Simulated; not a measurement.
## Structures of HgTe: which is lowest?

Plane-wave DFT with scalar-relativistic PAW potentials, cutoff 500 eV, Γ-centred meshes chosen by cell and gap, Gaussian smearing with energies taken to zero width. Every cell was relaxed (cell and atoms) in a run of its own, within the symmetry of its start. Functional: r2SCAN.

Relaxed structures (starts from databases or built by putting these elements on another compound's sites):
A. F-43m, 2 atoms in the computed cell, a = 6.573 Å; sites (symmetry × multiplicity) Hg -43m × 4, Te -43m × 4; start: database
B. P3_121, 6 atoms in the computed cell, a = 4.675 Å, c = 10.386 Å; sites (symmetry × multiplicity) Hg .2. × 3, Te .2. × 3; start: database
C. Fm-3m, 2 atoms in the computed cell, a = 6.094 Å; sites (symmetry × multiplicity) Hg m-3m × 4, Te m-3m × 4; start: database

Rank them by energy. Could pressure change the order?

```csv
structure,group,E − E(lowest) (meV/atom),V (Å³/atom),gap on mesh (eV)
A,F-43m,0.0,35.49,0.00
B,P3_121,34,32.76,0.96
C,Fm-3m,149,28.29,0.00
```

A is lowest, 34 meV/atom under B. B is denser by 2.73 Å³/atom, so pressure favours it: ΔE/ΔV, with ΔE in eV and 1 eV/Å³ = 160.2 GPa, gives about 2.0 GPa for equal enthalpy if both cells were rigid, a rough figure since the two compress differently. Other structures may lie lower than all of these, and vibrations aren't counted.

Spin-orbit coupling is left out, which matters for the bands of heavy elements.

Run times: 3 timed runs behind this (r2SCAN cell relaxation; inputs of 2 to 6 atoms) took 56 s to 3 min of wall time each, on one thread of various Arm Neoverse and Intel Xeon processors. Launch command: `dft run input.yaml --threads 1 --pin off --max-ram 2560MiB --backend cpu --events-out ev --progress --plain --runs-dir out`. The hosts were shared, and the program was a development build.
